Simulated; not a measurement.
The system is CuO.

```
Cu O
1.0
     1.99097   -2.15355    0.00000
     1.99097    2.15355    0.00000
     0.00000    0.00000    5.15593
Cu O
2 2
Direct
  0.50000 0.00000 0.00000
  0.00000 0.50000 0.50000
  0.50000 0.50000 0.25000
  0.50000 0.50000 0.75000
```

Measurements of this composition are mostly on another form, of space group No. 15.

```yaml
Program: an electronic-structure code
Task: relaxation of cell and atoms
Functional: BLYP
Potentials_or_basis: built-in PAW
Cutoff: "420 eV (not typed: the program's choice for these potentials)"
k_mesh: 9 × 9 × 5
Occupations: fermi-dirac, width 0.05 eV
Spin: no spin polarisation
```

At the start: volume 11.05 Å³/atom.

**Question.** Where does the relaxation end?

**Answer.** It ends after 11 steps and the volume is 11.65 Å³/atom (+5.4 %); space group P4_2/mmc (No. 131, to 0.05 Å).

The path:
| step | energy change (eV) | largest force (eV/Å) | volume (Å³) |
| --- | --- | --- | --- |
| 1 | 0.0000 | 0.0000 | 44.21 |
| 2 | -0.0327 | 0.0000 | 45.35 |
| 3 | -0.0404 | 0.0000 | 46.37 |
| 4 | -0.0404 | 0.0000 | 46.39 |
| 5 | -0.0405 | 0.0000 | 46.38 |
| 6 | -0.0561 | 0.0000 | 46.38 |
| 7 | -0.0566 | 0.0000 | 46.56 |
| 8 | -0.0565 | 0.0000 | 46.58 |
| 9 | -0.0578 | 0.0000 | 46.58 |
| 10 | -0.0578 | 0.0000 | 46.59 |
| 11 | -0.0578 | 0.0000 | 46.59 |

Final structure:
```
CELL_PARAMETERS angstrom
2.11423 -2.12017 0.00000
2.11423 2.12017 0.00000
0.00000 0.00000 5.19661
ATOMIC_POSITIONS crystal
Cu 0.50000 0.00000 0.00000
Cu 0.00000 0.50000 0.50000
O 0.50000 0.50000 0.25000
O 0.50000 0.50000 0.75000
```

Caveat: the plane-wave basis is chosen anew once the cell has moved, so the energies of steps on either side of that aren't comparable; the pressure holds a Pulay correction of +0.8 GPa for the finite cutoff; the run has no spin polarisation; the PAW data sets come from PBE, with cores solved anew for the run's functional, which leaves a small shift of forces and pressure.

Timing: the BLYP cell relaxation behind this (4 atoms in its input) took 1.7 min (wall time) on 2 threads of Intel Xeon at 2.5 GHz (Skylake/Cascade Lake), with a peak memory of 0.42 GiB. Launch command: `dft run input.yaml --threads 2 --pin off --max-ram 5632MiB --backend cpu --events-out ev --progress --plain --runs-dir out`. The host was shared, so the time is rough. The program was a development build.
